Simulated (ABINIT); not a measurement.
**YbSi2 in ABINIT: convergence with pawecutdg**

YbSi2:

```
Yb Si
1.0
     3.77100    0.00000    0.00000
    -1.88550    3.26578    0.00000
     0.00000    0.00000    4.09800
Yb Si
1 2
Cartesian
  0.0000 0.0000 0.0000
  1.8855 1.0886 2.0490
  0.0000 2.1772 2.0490
```

| Item | Value |
| --- | --- |
| Program | ABINIT 10.8.3 (patched build) |
| Task | single point |
| Functional | PBE |
| Potentials or basis | JTH PAW LDA v2.0 |
| Cutoff | 544 eV |
| k mesh | 5 × 5 × 4 |
| Occupations | cold (ABINIT), width 0.1 eV |
| Spin | collinear spin, ferromagnetic start |
| Starting moments | [1.0, 0.0, 0.0] μB |

These are the settings of the first run; the series varies pawecutdg, with any setting tied to it.

Hardware: 1 thread of Arm Neoverse V1, with other jobs on the host.

```tsv
pawecutdg	energy less the tightest run (meV/atom)	SCF cycles	CPU time (s)	peak memory (GiB)
20.6	0.48	64	190	0.15
24	0.28	50	150	0.15
30	0.07	44	140	0.16
36	-0.07	52	160	0.17
44	0.01	43	130	0.18
54	0.03	49	150	0.19
66	0.00	48	150	0.22
```

Against the tightest run, the energy stays within 1 meV/atom from 20.6 on. The tightest run that finished is the yardstick and may itself not be fully converged.

Caveat, for the tightest run too: the k mesh is coarse (spacing up to 0.38 Å⁻¹), so the values aren't converged; small starting moments can end in a higher magnetic state in this program. The state reached can hang on the start; a lower one may exist.
